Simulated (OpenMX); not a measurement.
# SiO2 (P6_422) in OpenMX: notebook, part 2 of 3

OpenMX 3.8.5.

### Step 3. Band structure, LDA

File SiO2.dat:

```
System.CurrrentDirectory             ./
System.Name                          SiO2
DATA.PATH                            ./DFT_DATA13
level.of.stdout                      1
level.of.fileout                     0
Species.Number                       2
<Definition.of.Atomic.Species
  Si  Si7.0-s2p2d1           Si_CA13
  O   O6.0-s2p2d1            O_CA13
Definition.of.Atomic.Species>

Atoms.Number                         9
Atoms.SpeciesAndCoordinates.Unit     FRAC
<Atoms.SpeciesAndCoordinates
    1  Si    0.5000000000    0.0000000000    0.0000000000   2.000  2.000
    2  Si    0.5000000000    0.5000000000    0.6666666667   2.000  2.000
    3  Si    0.0000000000    0.5000000000    0.3333333333   2.000  2.000
    4  O     0.2086053700    0.7913946300    0.1666666667   3.000  3.000
    5  O     0.2086053700    0.4172107400    0.5000000000   3.000  3.000
    6  O     0.4172107400    0.2086053700    0.8333333333   3.000  3.000
    7  O     0.7913946300    0.2086053700    0.1666666667   3.000  3.000
    8  O     0.7913946300    0.5827892600    0.5000000000   3.000  3.000
    9  O     0.5827892600    0.7913946300    0.8333333333   3.000  3.000
Atoms.SpeciesAndCoordinates>

Atoms.UnitVectors.Unit               Ang
<Atoms.UnitVectors
     5.0605222284    0.0000000000    0.0000000000
    -2.5302611142    4.3825408062    0.0000000000
     0.0000000000    0.0000000000    5.5413533100
Atoms.UnitVectors>

scf.XcType                           LDA
scf.SpinPolarization                 off
scf.ElectronicTemperature            580.226
scf.energycutoff                     400.0
scf.maxIter                          100
scf.EigenvalueSolver                 band
scf.Kgrid                            5 5 5
scf.Mixing.Type                      rmm-diisk
scf.Init.Mixing.Weight               0.05
scf.Min.Mixing.Weight                0.001
scf.Max.Mixing.Weight                0.3
scf.Mixing.History                   25
scf.Mixing.StartPulay                8
scf.criterion                        1.0e-8
scf.stress.tensor                    on
MD.Type                              nomd
Band.dispersion                      on
Band.Nkpath                          9
<Band.kpath
    8   0.000000  0.000000  0.000000    0.500000  0.000000  0.000000  G M
    4   0.500000  0.000000  0.000000    0.333333  0.333333  0.000000  M K
    9   0.333333  0.333333  0.000000    0.000000  0.000000  0.000000  K G
    6   0.000000  0.000000  0.000000    0.000000  0.000000  0.500000  G A
    8   0.000000  0.000000  0.500000    0.500000  0.000000  0.500000  A L
    4   0.500000  0.000000  0.500000    0.333333  0.333333  0.500000  L H
    9   0.333333  0.333333  0.500000    0.000000  0.000000  0.500000  H A
    6   0.500000  0.000000  0.500000    0.500000  0.000000  0.000000  L M
    6   0.333333  0.333333  0.000000    0.333333  0.333333  0.500000  K H
Band.kpath>
```

Potentials or basis: OpenMX 2013 LDA set, Si7.0-s2p2d1, O6.0-s2p2d1, grid cutoff 400 Ry.

Launch:

```bash
$ openmx SiO2.dat -nt 1 > SiO2.std
```

SiO2.out:

```text
Required cutoff energy (Ryd) for 3D-grids = 400.0000
      Used cutoff energy (Ryd) for 3D-grids = 419.6021, 419.6021, 368.6637
  Num. of grids of a-, b-, and c-axes = 54, 54, 64

  Num.Grid1.    54
  Num.Grid2.    54
  Num.Grid3.    64

  Cell_Volume =    829.341988754338 (Bohr^3)
  GridVol     =      0.004443919264 (Bohr^3)
  Cell vectors (bohr) of the grid cell (gtv)
    gtv_a =  0.177092599459,  0.000000000000,  0.000000000000
    gtv_b = -0.088546299730,  0.153366689953,  0.000000000000
    gtv_c =  0.000000000000,  0.000000000000,  0.163619365028
    |gtv_a| =  0.177092599459
    |gtv_b| =  0.177092599459
    |gtv_c| =  0.163619365028

***********************************************************

***********************************************************
                  SCF history at MD= 1
***********************************************************

[... 215 lines left out ...]
  py          1    0.028796037  0.028796037   0.057592073   0.000000000
  pz          1    0.038136876  0.038136876   0.076273752   0.000000000
   sum over m      0.114845160  0.114845160   0.229690320   0.000000000
   sum over m+mul  0.688601304  0.688601304   1.377202609   0.000000000
[... 186 lines left out ...]
   sum over m      2.438374145  2.438374145   4.876748291   0.000000000
  px          1   -0.000134738 -0.000134738  -0.000269476   0.000000000
  py          1   -0.005872703 -0.005872703  -0.011745406   0.000000000
  pz          1   -0.002127476 -0.002127476  -0.004254953   0.000000000
   sum over m     -0.008134917 -0.008134917  -0.016269835   0.000000000
   sum over m+mul  2.430239228  2.430239228   4.860478456   0.000000000
  d3z^2-r^2   0   -0.000296141 -0.000296141  -0.000592281   0.000000000
  dx^2-y^2    0    0.000577532  0.000577532   0.001155063   0.000000000
  dxy         0    0.000745124  0.000745124   0.001490248   0.000000000
  dxz         0    0.000829277  0.000829277   0.001658553   0.000000000
  dyz         0    0.001233331  0.001233331   0.002466661   0.000000000
   sum over m      0.003089122  0.003089122   0.006178244   0.000000000
   sum over m+mul  0.003089122  0.003089122   0.006178244   0.000000000

***********************************************************
       xyz-coordinates (Ang) and forces (Hartree/Bohr)
***********************************************************

<coordinates.forces
  9
    1    Si     2.53026   0.00000   0.00000  -0.000000000261  0.000000000546  0.000000000879
    2    Si     1.26513   2.19127   3.69424  -0.000000000248 -0.000000000727  0.000407676146
    3    Si    -1.26513   2.19127   1.84712   0.000000000848 -0.000000000079 -0.000407677009
    4     O    -0.94678   3.46832   0.92356  -0.006571611469  0.004303142834  0.000460109680
    5     O    -0.00000   1.82844   2.77068  -0.000000000143 -0.008800572296  0.000000000453
    6     O     1.58348   0.91422   4.61779  -0.006571601882 -0.004303137792 -0.000460110142
    7     O     3.47704   0.91422   0.92356   0.006571610936 -0.004303143380  0.000460109857
    8     O     2.53026   2.55410   2.77068  -0.000000000308  0.008800573063  0.000000000286
    9     O     0.94678   3.46832   4.61779   0.006571602527  0.004303137832 -0.000460110133
coordinates.forces>

***********************************************************
       Fractional coordinates of the final structure
***********************************************************

     1     Si     0.50000000000000   0.00000000000000   0.00000000000000
     2     Si     0.50000000000000   0.50000000000000   0.66666666670000
     3     Si    -0.00000000000000   0.50000000000000   0.33333333330000
     4      O     0.20860537000000   0.79139463000000   0.16666666670000
     5      O     0.20860537000000   0.41721074000000   0.50000000000000
     6      O     0.41721074000000   0.20860537000000   0.83333333330000
     7      O     0.79139463000000   0.20860537000000   0.16666666670000
     8      O     0.79139463000000   0.58278926000000   0.50000000000000
     9      O     0.58278926000000   0.79139463000000   0.83333333330000
```

SiO2.std:

```text
*******************************************************
 Welcome to OpenMX   Ver. 3.8.5
 Copyright (C), 2002-2014, T. Ozaki
 OpenMX comes with ABSOLUTELY NO WARRANTY.
 This is free software, and you are welcome to
 redistribute it under the constitution of the GNU-GPL.
*******************************************************
[... 276 lines left out ...]
  Uzs   =       0.000000000000
  Uzo   =       0.000000000000
  Uef   =       0.000000000000
  UvdW  =       0.000000000000
  Utot  =    -110.470640503117

*******************************************************
             MD or geometry opt. at MD = 1
*******************************************************

outputting data on grids to files...

The calculation was normally finished.
```

It took 3.1 min on 1 thread of Arm Neoverse V1, shared host; peak memory 1.2 GiB.

What came out:

| Item | Value |
| --- | --- |
| Free energy | -3006.0593 eV |
| Pressure | 2.2 GPa |
| Largest force | 0.453 eV/Å |
| Band gap on the k mesh | 5.89 eV, indirect (least direct gap 6.12 eV) |
| Band gap along the path | 5.89 eV, indirect (least direct gap 6.12 eV) |
| Mulliken charges | Si +1.01; O -0.50 e |

Forces in eV/Å, atoms in the order of the input:
```
Si   0.000  0.000  0.000
Si   0.000  0.000  0.021
Si   0.000  0.000 -0.021
O   -0.338  0.221  0.024
O    0.000 -0.453  0.000
O   -0.338 -0.221 -0.024
O    0.338 -0.221  0.024
O    0.000  0.453  0.000
O    0.338  0.221 -0.024
```

Levels at the corners of the path, in eV from the valence-band top:
```csv
point,band 20,band 21,band 22,band 23,band 24,band 25,band 26,band 27,band 28,band 29
Γ,-1.08,-1.08,-0.53,-0.53,-0.22,5.89,8.86,8.86,9.07,9.07
M,-1.29,-1.27,-1.09,-0.41,-0.03,7.86,8.57,9.46,9.49,9.57
K,-1.57,-1.57,-0.55,-0.55,-0.10,8.61,8.61,8.93,9.16,9.99
Γ,-1.08,-1.08,-0.53,-0.53,-0.22,5.89,8.86,8.86,9.07,9.07
A,-2.00,-1.27,-0.33,-0.01,-0.01,7.62,7.62,8.80,9.41,9.41
L,-1.45,-1.02,-0.81,-0.78,-0.38,8.70,9.14,9.22,9.65,9.81
H,-1.14,-1.00,-0.95,-0.74,-0.74,8.67,9.45,9.70,9.70,9.95
A|L,-2.00,-1.27,-0.33,-0.01,-0.01,7.62,7.62,8.80,9.41,9.41
M|K,-1.29,-1.27,-1.09,-0.41,-0.03,7.86,8.57,9.46,9.49,9.57
H,-1.14,-1.00,-0.95,-0.74,-0.74,8.67,9.45,9.70,9.70,9.95
```

Caveat: Mulliken charges move with the basis; the basis of atomic orbitals isn't converged, which shifts pressures, moduli and gaps. A hybrid or GW would open this gap; LDA tends to underestimate it.

### Step 4. Band structure, LDA

Changes to SiO2.dat since step 3:

```diff
@@ -4,3 +4,3 @@
 level.of.stdout                      1
-level.of.fileout                     0
+level.of.fileout                     1
 Species.Number                       2
@@ -38,3 +38,3 @@
 scf.EigenvalueSolver                 band
-scf.Kgrid                            5 5 5
+scf.Kgrid                            7 7 5
 scf.Mixing.Type                      rmm-diisk
@@ -51,11 +51,11 @@
 <Band.kpath
-    8   0.000000  0.000000  0.000000    0.500000  0.000000  0.000000  G M
-    4   0.500000  0.000000  0.000000    0.333333  0.333333  0.000000  M K
-    9   0.333333  0.333333  0.000000    0.000000  0.000000  0.000000  K G
-    6   0.000000  0.000000  0.000000    0.000000  0.000000  0.500000  G A
-    8   0.000000  0.000000  0.500000    0.500000  0.000000  0.500000  A L
-    4   0.500000  0.000000  0.500000    0.333333  0.333333  0.500000  L H
-    9   0.333333  0.333333  0.500000    0.000000  0.000000  0.500000  H A
-    6   0.500000  0.000000  0.500000    0.500000  0.000000  0.000000  L M
-    6   0.333333  0.333333  0.000000    0.333333  0.333333  0.500000  K H
+   15   0.000000  0.000000  0.000000    0.500000  0.000000  0.000000  G M
+    9   0.500000  0.000000  0.000000    0.333333  0.333333  0.000000  M K
+   18   0.333333  0.333333  0.000000    0.000000  0.000000  0.000000  K G
+   12   0.000000  0.000000  0.000000    0.000000  0.000000  0.500000  G A
+   15   0.000000  0.000000  0.500000    0.500000  0.000000  0.500000  A L
+    9   0.500000  0.000000  0.500000    0.333333  0.333333  0.500000  L H
+   18   0.333333  0.333333  0.500000    0.000000  0.000000  0.500000  H A
+   12   0.500000  0.000000  0.500000    0.500000  0.000000  0.000000  L M
+   12   0.333333  0.333333  0.000000    0.333333  0.333333  0.500000  K H
 Band.kpath>
```

Launch:

```bash
$ openmx SiO2.dat -nt 1 > SiO2.std
```

Wall time 3.9 min (1 thread of Arm Neoverse V1, shared host); peak memory 1.2 GiB.

The run converged. Its results:

```yaml
Free_energy: -3006.0593 eV
Pressure: 2.2 GPa
Largest_force: 0.453 eV/Å
Band_gap_on_the_k_mesh: 5.89 eV, indirect (least direct gap 6.12 eV)
Band_gap_along_the_path: 5.89 eV, indirect (least direct gap 6.12 eV)
Mulliken_charges: Si +1.01; O -0.50 e
```

Forces in eV/Å, atoms in the order of the input:
```
Si   0.000  0.000  0.000
Si   0.000  0.000  0.021
Si   0.000  0.000 -0.021
O   -0.338  0.221  0.024
O    0.000 -0.453  0.000
O   -0.338 -0.221 -0.024
O    0.338 -0.221  0.024
O    0.000  0.453  0.000
O    0.338  0.221 -0.024
```

Levels at the corners of the path, in eV from the valence-band top:
| point | band 22 | band 23 | band 24 | band 25 | band 26 | band 27 |
| --- | --- | --- | --- | --- | --- | --- |
| Γ | -0.53 | -0.53 | -0.23 | 5.89 | 8.85 | 8.85 |
| M | -1.09 | -0.41 | -0.03 | 7.86 | 8.56 | 9.46 |
| K | -0.55 | -0.55 | -0.10 | 8.61 | 8.61 | 8.93 |
| Γ | -0.53 | -0.53 | -0.23 | 5.89 | 8.85 | 8.85 |
| A | -0.33 | -0.01 | -0.01 | 7.61 | 7.61 | 8.80 |
| L | -0.81 | -0.78 | -0.38 | 8.69 | 9.14 | 9.22 |
| H | -0.95 | -0.74 | -0.74 | 8.67 | 9.44 | 9.70 |
| A|L | -0.33 | -0.01 | -0.01 | 7.61 | 7.61 | 8.80 |
| M|K | -1.09 | -0.41 | -0.03 | 7.86 | 8.56 | 9.46 |
| H | -0.95 | -0.74 | -0.74 | 8.67 | 9.44 | 9.70 |

Caveat: Mulliken charges move with the basis; the basis of atomic orbitals isn't converged, which shifts pressures, moduli and gaps.

### Step 5. Single point, LDA, 13.66 Å³/atom

Changes to SiO2.dat since step 4:

```diff
@@ -4,3 +4,3 @@
 level.of.stdout                      1
-level.of.fileout                     1
+level.of.fileout                     0
 Species.Number                       2
@@ -46,16 +46,2 @@
 scf.criterion                        1.0e-8
-scf.stress.tensor                    on
 MD.Type                              nomd
-Band.dispersion                      on
-Band.Nkpath                          9
-<Band.kpath
-   15   0.000000  0.000000  0.000000    0.500000  0.000000  0.000000  G M
-    9   0.500000  0.000000  0.000000    0.333333  0.333333  0.000000  M K
-   18   0.333333  0.333333  0.000000    0.000000  0.000000  0.000000  K G
-   12   0.000000  0.000000  0.000000    0.000000  0.000000  0.500000  G A
-   15   0.000000  0.000000  0.500000    0.500000  0.000000  0.500000  A L
-    9   0.500000  0.000000  0.500000    0.333333  0.333333  0.500000  L H
-   18   0.333333  0.333333  0.500000    0.000000  0.000000  0.500000  H A
-   12   0.500000  0.000000  0.500000    0.500000  0.000000  0.000000  L M
-   12   0.333333  0.333333  0.000000    0.333333  0.333333  0.500000  K H
-Band.kpath>
```

Potentials or basis: OpenMX 2013 LDA set, Si7.0-s2p2d1, O6.0-s2p2d1, fixed grid of 54 × 54 × 64 points.

Launch:

```bash
$ openmx SiO2.dat -nt 1 > SiO2.std
```

Wall time 3.5 min (1 thread of Arm Neoverse V1, shared host); peak memory 1.2 GiB.

The run converged. Its results:

```yaml
Free_energy: -3006.0593 eV
Largest_force: 0.453 eV/Å
Band_gap_on_the_k_mesh: 5.89 eV, indirect (least direct gap 6.12 eV)
Mulliken_charges: Si +1.01; O -0.50 e
```

Caveat: Mulliken charges move with the basis; an odd mesh through Γ misses points on the zone boundary, where band edges often lie; the basis of atomic orbitals isn't converged, which shifts pressures, moduli and gaps.

### Step 6. Single point, LDA, 13.38 Å³/atom (volume scaled by 0.98)

Changes to SiO2.dat since step 5:

```diff
@@ -27,5 +27,5 @@
 <Atoms.UnitVectors
-     5.0605222284    0.0000000000    0.0000000000
-    -2.5302611142    4.3825408062    0.0000000000
-     0.0000000000    0.0000000000    5.5413533100
+     5.0265579686    0.0000000000    0.0000000000
+    -2.5132789843    4.3531268944    0.0000000000
+     0.0000000000    0.0000000000    5.5041618987
 Atoms.UnitVectors>
@@ -35,3 +35,2 @@
 scf.ElectronicTemperature            580.226
-scf.energycutoff                     400.0
 scf.maxIter                          100
@@ -47 +46,3 @@
 MD.Type                              nomd
+scf.Ngrid                            54 54 64
+scf.energycutoff                     400.0
```

Potentials or basis: OpenMX 2013 LDA set, Si7.0-s2p2d1, O6.0-s2p2d1, fixed grid of 54 × 54 × 64 points.

Launch:

```bash
$ openmx SiO2.dat -nt 1 > SiO2.std
```

Wall time 3.5 min (1 thread of Arm Neoverse V1, shared host); peak memory 1.2 GiB.

The run converged. Its results:

| Item | Value |
| --- | --- |
| Free energy | -3005.9956 eV |
| Largest force | 0.622 eV/Å |
| Band gap on the k mesh | 6.03 eV, indirect (least direct gap 6.26 eV) |
| Mulliken charges | Si +1.00, +1.01; O -0.50 e |

Caveat: Mulliken charges move with the basis; an odd mesh through Γ misses points on the zone boundary, where band edges often lie; the basis of atomic orbitals isn't converged, which shifts pressures, moduli and gaps.

### Step 7. Single point, LDA, 13.93 Å³/atom (volume scaled by 1.02)

Changes to SiO2.dat since step 6:

```diff
@@ -27,5 +27,5 @@
 <Atoms.UnitVectors
-     5.0265579686    0.0000000000    0.0000000000
-    -2.5132789843    4.3531268944    0.0000000000
-     0.0000000000    0.0000000000    5.5041618987
+     5.0940365973    0.0000000000    0.0000000000
+    -2.5470182987    4.4115651011    0.0000000000
+     0.0000000000    0.0000000000    5.5780520835
 Atoms.UnitVectors>
```

Launch:

```bash
$ openmx SiO2.dat -nt 1 > SiO2.std
```

It took 3 min on 1 thread of Arm Neoverse V1, shared host; peak memory 1.2 GiB.

The run converged. Its results:

| Property | Result |
| --- | --- |
| Free energy | -3006.0648 eV |
| Largest force | 0.295 eV/Å |
| Band gap on the k mesh | 5.75 eV, indirect (least direct gap 5.97 eV) |
| Mulliken charges | Si +1.01; O -0.51 e |

Caveat: Mulliken charges move with the basis; an odd mesh through Γ misses points on the zone boundary, where band edges often lie; the basis of atomic orbitals isn't converged, which shifts pressures, moduli and gaps.

(Part 2 of 3 ends here.)
